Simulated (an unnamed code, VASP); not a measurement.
GaSb: VASP beside the unnamed code

```
Ga Sb
1.0
     3.77530    0.00000    0.00000
     0.00000    3.77530    0.00000
     0.00000    0.00000    3.77530
Ga Sb
1 1
Cartesian
  0.0000 0.0000 0.0000
  1.8877 1.8877 1.8877
```

Alike in both runs: task single point; functional PBE; k mesh 6 × 6 × 6; occupations gaussian, width 0.1 eV; no spin polarisation.

|  | VASP | unnamed code |
| --- | --- | --- |
| version | VASP 6.6.1 | unnamed code |
| potentials or method | VASP PAW PBE potentials, release 64 (Ga_d, Sb) | scalar-relativistic, plane waves, PAW |
| plane-wave cutoff (eV) | 520 | 420 |
| valence electrons in the cell | 18 | 28 |

```tsv
	VASP	unnamed code	unnamed code less VASP
gap on the k mesh at the Fermi level (eV)	none	none	-
pressure (GPa)	-4.7	-4.7	+0.03
```

A gap of «none» marks a metal or a gap that the smearing closes. The two sets of potentials don't hold the same shells in valence.

The runs have no spin-orbit coupling, so splittings on Sb are missing.

Cost of the runs:

|  | VASP | unnamed code |
| --- | --- | --- |
| wall time | not given | 5.4 s |
| run on | 1 core | 1 thread |
| processor | Intel Xeon Platinum 8559C (Emerald Rapids) | not recorded |
| launch command | `mpirun -np 1 vasp_std > vasp.out` | `dft run input.yaml --threads 1 --pin off --max-ram 1331MiB --backend cpu --events-out ev --progress --plain --runs-dir out` |

Each time is that of a single run on a shared host, so it is rough. A time includes anything else that the run computed. The unnamed code was a development build.
